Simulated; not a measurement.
# Ag: what changed settings do

The reference input for the program (plane-wave DFT with PAW):

```yaml
crystal:
  lattice:
    - [2.9222991408, 0.0, 0.0]
    - [-1.4611495704, 2.5307852934, 0.0]
    - [0.0, 0.0, 4.70166181]
  atoms:
    - { symbol: Ag, position: [0.33333333, 0.66666667, 0.25] }
    - { symbol: Ag, position: [0.66666667, 0.33333333, 0.75] }
basis:
  ecutwfc: 420
kpoints:
  mp_grid: { grid: [6, 6, 4] }
hamiltonian:
  xc: pbe
scf:
  occupations: { method: gaussian, width: 0.1 }
output:
  forces: true
  stress: true
  eigenvalues: true
```

Command:

```bash
dft run input.yaml --threads 1 --pin off --max-ram 1331MiB --backend cpu --events-out ev --progress --plain --runs-dir out
```

The run converges in 6 SCF iterations on 21 irreducible k-points: pressure 3.50 GPa, no gap.

The inputs are trials, many of them unsound on purpose. Their numbers show the effect of the settings and aren't properties of the material. Each trial's input is given as a difference from the reference's; energies are extrapolated to zero smearing where there is one, and pressure is positive in compression. Charged cells sit in a uniform background, and their pressures hang on that convention.

Trial 1:

```diff
 kpoints:
-  mp_grid: { grid: [6, 6, 4] }
+  mp_grid: { kspacing: 1.2 }
 scf:
-  occupations: { method: gaussian, width: 0.1 }
+  occupations: { method: cold }
+  eigensolver: { mixed_precision: false }
+  max_iter: 65
```

The run converges in 5 SCF iterations on 6 irreducible k-points: energy 116 meV per atom below the reference, pressure 1.88 GPa, no gap.

Trial 2:

```diff
-basis:
-  ecutwfc: 420
+basis: {}
 kpoints:
-  mp_grid: { grid: [6, 6, 4] }
+  mp_grid: { grid: [6, 1, 5] }
 hamiltonian:
+  dispersion: none
 scf:
-  occupations: { method: gaussian, width: 0.1 }
+  occupations: { method: tetrahedron }
+  max_iter: 80
+  convergence: { dr2_threshold: "1e-8 eV" }
 output:
+  polarization: {}
```

The program refuses the input:

```text
Error: output.polarization with scf.occupations: <smearing|tetrahedron|explicit> — the Berry phase is that of a manifold of filled bands, the same in number at every k-point — a smearing, tetrahedron or explicit fill defines no such manifold; use scf.occupations.method: fixed on an insulating deck
```

Next try, with these keys changed back:

```diff
 scf:
-  occupations: { method: tetrahedron }
+  occupations: { method: gaussian, width: 0.1 }
```

The message stays the same; the change is kept.

Next try, with these keys changed back:

```diff
 kpoints:
-  mp_grid: { grid: [6, 1, 5] }
+  mp_grid: { grid: [6, 6, 4] }
```

The message stays the same; the change is kept.

Next try, with these keys changed back:

```diff
 output:
-  polarization: {}
```

The run converges in 6 SCF iterations on 21 irreducible k-points: pressure 3.50 GPa, no gap. It warns that the SCF threshold is loose for the stress.

Trial 3:

```diff
+total_charge: -0.5
 scf:
-  occupations: { method: gaussian, width: 0.1 }
+  occupations: { method: fermi_dirac }
```

The run converges in 8 SCF iterations on 21 irreducible k-points: pressure 4.28 GPa (with the neutralising background of the charged cell), no gap.

Trial 4:

```diff
 crystal:
   atoms:
-    - { symbol: Ag, position: [0.33333333, 0.66666667, 0.25] }
+    - { symbol: Ag, position: [0.3333333333, 0.6666666667, 0.25], spin: 1.0 }
 hamiltonian:
+  hubbard:
+    sites: [{ species: Ag, l: d, u: 6.3, j: 0.63 }]
+    projectors: ortho-atomic
 scf:
+  lower_state_search: "off"
+  max_iter: 8
+  convergence: { dr2_threshold: "1e-23 eV" }
 output:
+  populations: true
+magnetization:
+  spin_polarized: true
+  magnetic_field: [0, 0, 10]
```

The program refuses the input:

```text
Error: inconsistent input (magnetization.magnetic_field, magnetization.spin_polarized): is a list, and a spin_polarized run has one axis for its moments and the field — type the one component along it in T, or set noncollinear: true in place of spin_polarized: true
```

Next try, with these keys changed back:

```diff
 crystal:
   atoms:
-    - { symbol: Ag, position: [0.3333333333, 0.6666666667, 0.25], spin: 1.0 }
+    - { symbol: Ag, position: [0.3333333333, 0.6666666667, 0.25] }
 scf:
-  lower_state_search: "off"
 output:
-  populations: true
-magnetization:
-  spin_polarized: true
-  magnetic_field: [0, 0, 10]
```

The run stops unconverged after 8 SCF iterations:

```text
Error: did not converge after 8 iterations: dr2 = 1.86e-13 (threshold 1.00e-23), under the density mixer `msr1`, which `scf.mixing.algorithm: auto` chose by the deck's other keys (type `scf.mixing.algorithm: msr1` to keep it); raise `scf.max_iter`, which need not help a stalled SCF …
```

Next try, with these keys changed back:

```diff
 scf:
-  max_iter: 8
-  convergence: { dr2_threshold: "1e-23 eV" }
+  max_iter: 91
```

The run converges in 6 SCF iterations on 21 irreducible k-points: pressure 6.49 GPa, no gap. It warns that the count of filled bands differs between k-points. Under a U the state reached may not be the lowest.

Trial 5:

```diff
 crystal:
   atoms:
-    - { symbol: Ag, position: [0.33333333, 0.66666667, 0.25] }
+    - { symbol: Ag, position: [0.3333333333, 0.6666666667, 0.3563453775] }
+total_charge: -1
 basis:
-  ecutwfc: 420
+  ecutwfc: "0.4 keV"
 scf:
+  n_extra_bands: 20
+  mixing: { ndim: 1, globalisation: backtrack }
+  initial_density: { chi_scale: 0, normalization: atom }
+  max_iter: 40
```

The program refuses the input:

```text
Error: YAML parse error: error: line 11 column 12: unknown unit factor `keV`
```